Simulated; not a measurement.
# Al2O3: an axial (c/a) deformation path

The task, for Al2O3: look for other minima along an axial (c/a) path.

Method: DFT r2SCAN, scalar-relativistic, plane waves, PAW.

**1. The system as given**

Symmetry: R3m, No. 160, trigonal system. The conventional cell has a = 3.002 Å, b = 3.002 Å, c = 17.300 Å, α = 90.00°, β = 90.00°, γ = 120.00°. Around Al (site symmetry 3m) lie 6 O at 1.96 to 1.98 Å. Al (site symmetry 3m) is surrounded by 5 O at 1.73 to 1.96 Å. Around O (site symmetry 3m) lie 3 Al at 1.73 Å. O (site symmetry 3m) is surrounded by 4 Al at 1.92 to 1.98 Å. Around O (site symmetry 3m) lie 4 Al at 1.96 Å.

Coordinates:

```
CELL_PARAMETERS angstrom
1.50084 0.86651 5.76671
-1.50084 0.86651 5.76671
0.00000 -1.73302 5.76671
ATOMIC_POSITIONS crystal
Al 0.80706 0.80706 0.80706
Al 0.30674 0.30674 0.30674
O 0.97183 0.97183 0.97183
O 0.41788 0.41788 0.41788
O 0.19349 0.19349 0.19349
```

It goes back to an entry of the Materials Project, which need not be the stable form.

No relaxation comes first: the listed cell is the starting point.

**2. Zero of energy**

The reference gives a free energy of -2794.7804 eV, pressure 0.68 GPa, largest force 0.023 eV/Å and gap on the mesh 5.09 eV. It was computed beforehand with the settings of the runs below.

**3. The scan: an axial (c/a) deformation path**

At fixed volume and fractional coordinates, lengths along (0.000, 0.000, 1.000) are scaled against those across it; ρ is that ratio over its starting value.

**4. At ρ = 0.850**

The input, input.yaml:

```yaml
crystal:
  lattice:
    - [1.5843909772, 0.9147485572, 5.1745709616]
    - [-1.5843909772, 0.9147485572, 5.1745709616]
    - [0.0, -1.8294971144, 5.1745709616]
  atoms:
    - { symbol: Al, position: [0.80706128, 0.80706128, 0.80706128] }
    - { symbol: Al, position: [0.30673961, 0.30673961, 0.30673961] }
    - { symbol: O, position: [0.97182741, 0.97182741, 0.97182741] }
    - { symbol: O, position: [0.41787587, 0.41787587, 0.41787587] }
    - { symbol: O, position: [0.19349481, 0.19349481, 0.19349481] }
basis:
  ecutwfc: 500
kpoints:
  mp_grid: { grid: [12, 12, 12] }
hamiltonian:
  xc: r2scan
scf:
  occupations: { method: gaussian, width: 0.05 }
output:
  forces: true
  stress: true
  eigenvalues: true
```

Command:

```bash
> dft run input.yaml --threads 1 --pin off --max-ram 2560MiB --backend cpu --events-out ev --progress --plain --runs-dir out
```

Output, cut to the lines that bear on the results:

```text
Warning: RAYON_NUM_THREADS=1 ignored (pool sized by the plan → 1); use --threads N
[...]
Pseudopotentials: kind: paw
Pseudopotential: Al, paw, valence charge 3, recommended cutoff 500 eV (meta_gga), Al.paw
Pseudopotential: O, paw, valence charge 6, recommended cutoff 500 eV (meta_gga), O.paw
Functional definition: r2SCAN
[...]
Crystal: 5 atoms, lattice volume = 44.998 Å³
Basis set: ecut = 500 eV, 1117 PW (Γ), FFT grids on a1−a3, a2−a3, a3, exchange–correlation on 96×96×180 points (64 copies of the dense FFT grid, shifted against one another)
Bands: 17, of which v1, the nominal top of the filled ones, is band 12 counted from 1 (11 counted from 0)
Symmetry: 6 space group operations
Space group: R3m (ITA 160), of the structure as read, at distance tolerance 3.6e-5 Å
k-points: 189 of 1728 (time reversal used)
[...]
SCF iter   1: F=—  HF=-2793.663036 eV  |F-HF|=—  |Δ(HF+E_count)|=         —  Δρ=9.52e-3  dr2=4.29e-2  dr2_τ=3.22e-1  ethr=1.77e-3  ⟨swp⟩=6.0  Hψ=18586  notcnv=0
[...]
SCF iter   8: F=-2793.900786 eV  HF=-2793.900786 eV  |F-HF|=4.21e-9  |Δ(HF+E_count)|=   1.59e-8  Δρ=5.06e-6  dr2=8.21e-9  dr2_τ=7.42e-10  ethr=4.17e-10  ⟨swp⟩=4.5  Hψ=11177  notcnv=0
[...]
SCF converged after 8 iterations
Free energy (F): -2793.900786 eV
[...]
E sigma→0 (E₀):  -2793.900786 eV
Fermi energy:    9.734752 eV
[...]
--- Forces (eV/Å), atoms counted from 1 ---
  atom   1  Al     0.00000000     0.00000000     0.84738884
  atom   2  Al    -0.00000000     0.00000000    -0.67874795
  atom   3  O     -0.00000000    -0.00000000    -0.23761908
  atom   4  O      0.00000000     0.00000000     1.84030161
  atom   5  O     -0.00000000     0.00000000    -1.77146168
[...]
--- Stress (GPa, compression-positive) ---
      -16.543625       0.000000       0.000000
        0.000000     -16.543625       0.000000
        0.000000      -0.000000      39.745338
  P = ⅓ Tr σ = 2.2194 GPa (22.194 kbar)
--- Band table (eV; the first three rows and the last of 189) ---
  k-point 0: bands = ["-13.0561", "-10.6805", "-10.4847", "2.3116", "3.6787", "4.3088", "4.3088", "4.7734", "4.7734", "6.0690", "6.0690", "7.5388", "11.9307", "15.9111", "16.3505", "19.9113"]
[...]
```

It took 12 s on 1 thread of Intel Xeon 6975P-C (Granite Rapids), shared host; peak memory 0.61 GiB.

**5. ρ = 1.200**

Changes to input.yaml since step 4:

```diff
@@ -2,5 +2,5 @@
   lattice:
-    - [1.5843909772, 0.9147485572, 5.1745709616]
-    - [-1.5843909772, 0.9147485572, 5.1745709616]
-    - [0.0, -1.8294971144, 5.1745709616]
+    - [1.4123475701, 0.8154192497, 6.5120225223]
+    - [-1.4123475701, 0.8154192497, 6.5120225223]
+    - [0.0, -1.6308384995, 6.5120225223]
   atoms:
```

Command:

```bash
> dft run input.yaml --threads 1 --pin off --max-ram 2560MiB --backend cpu --events-out ev --progress --plain --runs-dir out
```

Output, cut to the lines that bear on the results:

```text
Warning: RAYON_NUM_THREADS=1 ignored (pool sized by the plan → 1); use --threads N
[...]
[... 4 set-up lines as earlier in the session ...]
[...]
Crystal: 5 atoms, lattice volume = 44.998 Å³
Basis set: ecut = 500 eV, 1121 PW (Γ), FFT grids on a1−a3, a2−a3, a3, exchange–correlation on 96×96×200 points (64 copies of the dense FFT grid, shifted against one another)
Bands: 17, of which v1, the nominal top of the filled ones, is band 12 counted from 1 (11 counted from 0)
[... 2 set-up lines as earlier in the session ...]
k-points: 189 of 1728 (time reversal used)
[...]
SCF converged after 8 iterations
Free energy (F): -2793.531009 eV
[...]
E sigma→0 (E₀):  -2793.531009 eV
Fermi energy:    9.903974 eV
[...]
--- Forces (eV/Å), atoms counted from 1 ---
  atom   1  Al    -0.00000000     0.00000000    -0.44731765
  atom   2  Al     0.00000000    -0.00000000     0.45455027
  atom   3  O      0.00000000     0.00000000    -0.09950981
  atom   4  O     -0.00000000    -0.00000000     0.32471995
  atom   5  O      0.00000000     0.00000000    -0.23258487
[...]
--- Stress (GPa, compression-positive) ---
       38.846879       0.000000       0.000000
        0.000000      38.846879       0.000000
        0.000000       0.000000     -38.442689
  P = ⅓ Tr σ = 13.0837 GPa (130.837 kbar)
--- Band table (eV; the first three rows and the last of 189) ---
  k-point 0: bands = ["-15.3206", "-11.6783", "-10.2185", "1.2827", "1.5610", "1.5610", "2.4189", "6.7538", "6.7538", "7.0181", "7.4899", "7.4899", "12.3174", "16.4938", "17.3167", "20.1331"]
[...]
```

It took 14 s on 1 thread of Intel Xeon 6975P-C (Granite Rapids), shared host; peak memory 0.61 GiB.

**6. Point ρ = 0.920**

Changes to input.yaml since step 5:

```diff
@@ -2,5 +2,5 @@
   lattice:
-    - [1.4123475701, 0.8154192497, 6.5120225223]
-    - [-1.4123475701, 0.8154192497, 6.5120225223]
-    - [0.0, -1.6308384995, 6.5120225223]
+    - [1.5431425979, 0.8909337943, 5.4549019427]
+    - [-1.5431425979, 0.8909337943, 5.4549019427]
+    - [0.0, -1.7818675886, 5.4549019427]
   atoms:
```

Command:

```bash
> dft run input.yaml --threads 1 --pin off --max-ram 2560MiB --backend cpu --events-out ev --progress --plain --runs-dir out
```

Output, cut to the lines that bear on the results:

```text
[...]
SCF converged after 8 iterations
Free energy (F): -2794.539328 eV
[...]
E sigma→0 (E₀):  -2794.539328 eV
Fermi energy:    9.918982 eV
[...]
--- Forces (eV/Å), atoms counted from 1 ---
  atom   1  Al     0.00000000     0.00000000     0.35465998
  atom   2  Al     0.00000000     0.00000000    -0.29788321
  atom   3  O      0.00000000    -0.00000000    -0.06125854
  atom   4  O      0.00000000     0.00000000     0.58727035
  atom   5  O      0.00000000    -0.00000000    -0.58305415
[...]
--- Stress (GPa, compression-positive) ---
      -10.063643       0.000000       0.000000
        0.000000     -10.063643       0.000000
        0.000000       0.000000      19.821258
  P = ⅓ Tr σ = -0.1020 GPa (-1.020 kbar)
--- Band table (eV; the first three rows and the last of 189) ---
  k-point 0: bands = ["-13.1042", "-11.1450", "-10.4976", "2.3547", "3.3846", "4.0230", "4.0230", "5.0942", "5.0942", "6.1700", "6.1700", "7.5535", "12.2844", "15.8751", "16.2461", "20.5121"]
[...]
```

Run time: 12 s. Hardware: 1 thread of Intel Xeon 6975P-C (Granite Rapids), shared host; peak memory 0.61 GiB.

**7. At ρ = 1.100**

Changes to input.yaml since step 6:

```diff
@@ -2,5 +2,5 @@
   lattice:
-    - [1.5431425979, 0.8909337943, 5.4549019427]
-    - [-1.5431425979, 0.8909337943, 5.4549019427]
-    - [0.0, -1.7818675886, 5.4549019427]
+    - [1.4539108383, 0.8394158138, 6.1450231028]
+    - [-1.4539108383, 0.8394158138, 6.1450231028]
+    - [0.0, -1.6788316277, 6.1450231028]
   atoms:
```

Command:

```bash
> dft run input.yaml --threads 1 --pin off --max-ram 2560MiB --backend cpu --events-out ev --progress --plain --runs-dir out
```

Output, cut to the lines that bear on the results:

```text
Warning: RAYON_NUM_THREADS=1 ignored (pool sized by the plan → 1); use --threads N
[...]
[... 4 set-up lines as earlier in the session ...]
[...]
Crystal: 5 atoms, lattice volume = 44.998 Å³
Basis set: ecut = 500 eV, 1139 PW (Γ), FFT grids on a1−a3, a2−a3, a3, exchange–correlation on 96×96×192 points (64 copies of the dense FFT grid, shifted against one another)
Bands: 17, of which v1, the nominal top of the filled ones, is band 12 counted from 1 (11 counted from 0)
[... 2 set-up lines as earlier in the session ...]
k-points: 189 of 1728 (time reversal used)
[...]
SCF converged after 7 iterations
Free energy (F): -2794.458894 eV
[...]
E sigma→0 (E₀):  -2794.458894 eV
Fermi energy:    9.913844 eV
[...]
--- Forces (eV/Å), atoms counted from 1 ---
  atom   1  Al     0.00000000     0.00000000    -0.29790738
  atom   2  Al     0.00000000    -0.00000000     0.25571184
  atom   3  O      0.00000000     0.00000000    -0.01302884
  atom   4  O      0.00000000     0.00000000    -0.05261122
  atom   5  O      0.00000000    -0.00000000     0.10808786
[...]
--- Stress (GPa, compression-positive) ---
       17.856853       0.000000       0.000000
        0.000000      17.856853       0.000000
        0.000000       0.000000     -19.616440
  P = ⅓ Tr σ = 5.3658 GPa (53.658 kbar)
--- Band table (eV; the first three rows and the last of 189) ---
  k-point 0: bands = ["-14.1792", "-11.7884", "-10.3591", "2.1893", "2.4078", "2.5791", "2.5791", "6.0930", "6.0930", "6.9059", "6.9059", "7.2450", "12.5826", "16.2691", "16.6554", "21.1747"]
[...]
```

Wall time 12 s (1 thread of Intel Xeon 6975P-C (Granite Rapids), shared host); peak memory 0.61 GiB.

**8. ρ = 0.960**

Changes to input.yaml since step 7:

```diff
@@ -2,5 +2,5 @@
   lattice:
-    - [1.4539108383, 0.8394158138, 6.1450231028]
-    - [-1.4539108383, 0.8394158138, 6.1450231028]
-    - [0.0, -1.6788316277, 6.1450231028]
+    - [1.5214052997, 0.8783837593, 5.6118908897]
+    - [-1.5214052997, 0.8783837593, 5.6118908897]
+    - [0.0, -1.7567675186, 5.6118908897]
   atoms:
```

Command:

```bash
> dft run input.yaml --threads 1 --pin off --max-ram 2560MiB --backend cpu --events-out ev --progress --plain --runs-dir out
```

Output, cut to the lines that bear on the results:

```text
Warning: RAYON_NUM_THREADS=1 ignored (pool sized by the plan → 1); use --threads N
[...]
[... 4 set-up lines as earlier in the session ...]
[...]
Crystal: 5 atoms, lattice volume = 44.998 Å³
Basis set: ecut = 500 eV, 1167 PW (Γ), FFT grids on a1−a3, a2−a3, a3, exchange–correlation on 96×96×180 points (64 copies of the dense FFT grid, shifted against one another)
Bands: 17, of which v1, the nominal top of the filled ones, is band 12 counted from 1 (11 counted from 0)
[... 2 set-up lines as earlier in the session ...]
k-points: 189 of 1728 (time reversal used)
[...]
SCF converged after 8 iterations
Free energy (F): -2794.719573 eV
[...]
E sigma→0 (E₀):  -2794.719573 eV
Fermi energy:    9.975986 eV
[...]
--- Forces (eV/Å), atoms counted from 1 ---
  atom   1  Al    -0.00000000    -0.00000000     0.14382337
  atom   2  Al     0.00000000     0.00000000    -0.13552924
  atom   3  O      0.00000000    -0.00000000    -0.01215515
  atom   4  O     -0.00000000    -0.00000000     0.20533003
  atom   5  O      0.00000000     0.00000000    -0.20181735
[...]
--- Stress (GPa, compression-positive) ---
       -5.184217       0.000000       0.000000
        0.000000      -5.184217       0.000000
        0.000000       0.000000      10.069528
  P = ⅓ Tr σ = -0.0996 GPa (-0.996 kbar)
--- Band table (eV; the first three rows and the last of 189) ---
  k-point 0: bands = ["-13.1988", "-11.4016", "-10.4796", "2.3730", "3.1737", "3.7726", "3.7726", "5.2931", "5.2931", "6.2841", "6.2841", "7.5168", "12.4352", "15.9468", "16.2140", "20.8067"]
[...]
```

Wall time 13 s (1 thread of Intel Xeon 6975P-C (Granite Rapids), shared host); peak memory 0.61 GiB.

**9. ρ = 1.050**

Changes to input.yaml since step 8:

```diff
@@ -2,5 +2,5 @@
   lattice:
-    - [1.5214052997, 0.8783837593, 5.6118908897]
-    - [-1.5214052997, 0.8783837593, 5.6118908897]
-    - [0.0, -1.7567675186, 5.6118908897]
+    - [1.476631865, 0.8525338048, 5.9573702999]
+    - [-1.476631865, 0.8525338048, 5.9573702999]
+    - [0.0, -1.7050676096, 5.9573702999]
   atoms:
```

Command:

```bash
> dft run input.yaml --threads 1 --pin off --max-ram 2560MiB --backend cpu --events-out ev --progress --plain --runs-dir out
```

Output, cut to the lines that bear on the results:

```text
[...]
SCF converged after 8 iterations
Free energy (F): -2794.700530 eV
[...]
E sigma→0 (E₀):  -2794.700530 eV
Fermi energy:    9.980103 eV
[...]
--- Forces (eV/Å), atoms counted from 1 ---
  atom   1  Al     0.00000000     0.00000000    -0.18158337
  atom   2  Al     0.00000000     0.00000000     0.13811799
  atom   3  O      0.00000000     0.00000000     0.00930058
  atom   4  O      0.00000000    -0.00000000    -0.10177275
  atom   5  O      0.00000000     0.00000000     0.13617674
[...]
--- Stress (GPa, compression-positive) ---
        8.662654       0.000000       0.000000
        0.000000       8.662654       0.000000
        0.000000       0.000000      -9.575270
  P = ⅓ Tr σ = 2.5833 GPa (25.833 kbar)
--- Band table (eV; the first three rows and the last of 189) ---
  k-point 0: bands = ["-13.7137", "-11.7487", "-10.4122", "2.3987", "2.5840", "3.0478", "3.0478", "5.7891", "5.7891", "6.6523", "6.6523", "7.3570", "12.6032", "16.1839", "16.3702", "21.3050"]
[...]
```

Wall time 13 s (1 thread of Intel Xeon 6975P-C (Granite Rapids), shared host); peak memory 0.61 GiB.

**10. ρ = 0.800**

Changes to input.yaml since step 9:

```diff
@@ -2,5 +2,5 @@
   lattice:
-    - [1.476631865, 0.8525338048, 5.9573702999]
-    - [-1.476631865, 0.8525338048, 5.9573702999]
-    - [0.0, -1.7050676096, 5.9573702999]
+    - [1.6167343789, 0.9334220288, 4.969603286]
+    - [-1.6167343789, 0.9334220288, 4.969603286]
+    - [0.0, -1.8668440577, 4.969603286]
   atoms:
```

Command:

```bash
> dft run input.yaml --threads 1 --pin off --max-ram 2560MiB --backend cpu --events-out ev --progress --plain --runs-dir out
```

Output, cut to the lines that bear on the results:

```text
[...]
SCF converged after 8 iterations
Free energy (F): -2793.143536 eV
[...]
E sigma→0 (E₀):  -2793.143536 eV
Fermi energy:    9.618751 eV
[...]
--- Forces (eV/Å), atoms counted from 1 ---
  atom   1  Al     0.00000000    -0.00000000     1.29602407
  atom   2  Al     0.00000000     0.00000000    -1.05593000
  atom   3  O      0.00000000     0.00000000    -0.45479289
  atom   4  O      0.00000000    -0.00000000     3.41487452
  atom   5  O      0.00000000     0.00000000    -3.20008856
[...]
--- Stress (GPa, compression-positive) ---
      -19.573978       0.000000       0.000000
        0.000000     -19.573978      -0.000000
        0.000000      -0.000000      57.860263
  P = ⅓ Tr σ = 6.2374 GPa (62.374 kbar)
--- Band table (eV; the first three rows and the last of 189) ---
  k-point 0: bands = ["-13.0736", "-10.5806", "-10.2552", "2.2769", "3.8336", "4.3651", "4.3651", "4.5728", "4.5728", "6.0770", "6.0770", "7.4586", "11.6190", "16.0667", "16.4507", "19.4459"]
[...]
```

Run time: 14 s. Hardware: 1 thread of Intel Xeon 6975P-C (Granite Rapids), shared host; peak memory 0.6 GiB.

**11. ρ = 1.300**

Changes to input.yaml since step 10:

```diff
@@ -2,5 +2,5 @@
   lattice:
-    - [1.6167343789, 0.9334220288, 4.969603286]
-    - [-1.6167343789, 0.9334220288, 4.969603286]
-    - [0.0, -1.8668440577, 4.969603286]
+    - [1.3751631253, 0.7939508006, 6.8689543705]
+    - [-1.3751631253, 0.7939508006, 6.8689543705]
+    - [0.0, -1.5879016011, 6.8689543705]
   atoms:
```

Command:

```bash
> dft run input.yaml --threads 1 --pin off --max-ram 2560MiB --backend cpu --events-out ev --progress --plain --runs-dir out
```

Output, cut to the lines that bear on the results:

```text
[...]
SCF converged after 8 iterations
Free energy (F): -2792.069151 eV
[...]
E sigma→0 (E₀):  -2792.069151 eV
Fermi energy:    9.990468 eV
[...]
--- Forces (eV/Å), atoms counted from 1 ---
  atom   1  Al     0.00000000    -0.00000000    -0.52916013
  atom   2  Al     0.00000000     0.00000000     0.63662207
  atom   3  O      0.00000000    -0.00000000    -0.22352789
  atom   4  O      0.00000000     0.00000000     0.91853732
  atom   5  O      0.00000000    -0.00000000    -0.80246448
[...]
--- Stress (GPa, compression-positive) ---
       62.588470       0.000000       0.000000
        0.000000      62.588470      -0.000000
        0.000000      -0.000000     -55.957714
  P = ⅓ Tr σ = 23.0731 GPa (230.731 kbar)
--- Band table (eV; the first three rows and the last of 189) ---
  k-point 0: bands = ["-16.5848", "-11.4471", "-10.0359", "0.2522", "0.4846", "0.4846", "2.4280", "6.8167", "7.4690", "7.4690", "8.1496", "8.1496", "11.8301", "16.6643", "17.7137", "19.5548"]
[...]
```

Run time: 14 s. Hardware: 1 thread of Intel Xeon 6975P-C (Granite Rapids), shared host; peak memory 0.63 GiB.

**12. Results of the scan**

The scan, with free energies counted from the undisturbed cell:

```csv
ρ,ΔE (meV/atom),pressure (GPa),gap on the mesh (eV),space group
0.800,327.4,6.2,4.00,R3m
0.850,175.9,2.2,4.39,R3m
0.920,48.2,-0.1,4.73,R3m
0.960,12.2,-0.1,4.92,R3m
1.000,0.0,0.7,5.09,R3m
1.050,16.0,2.6,5.25,R3m
1.100,64.3,5.4,5.34,R3m
1.200,249.9,13.1,4.83,R3m
1.300,542.2,23.1,3.68,R3m
```

**13. Summary of results**

| quantity | value |
| --- | --- |
| highest point | 542.2 meV/atom at ρ = 1.300 |

In words: The undisturbed cell stays the lowest of the sampled points. No further minimum shows among the sampled points. The gap on the mesh stays between 3.68 and 5.34 eV.
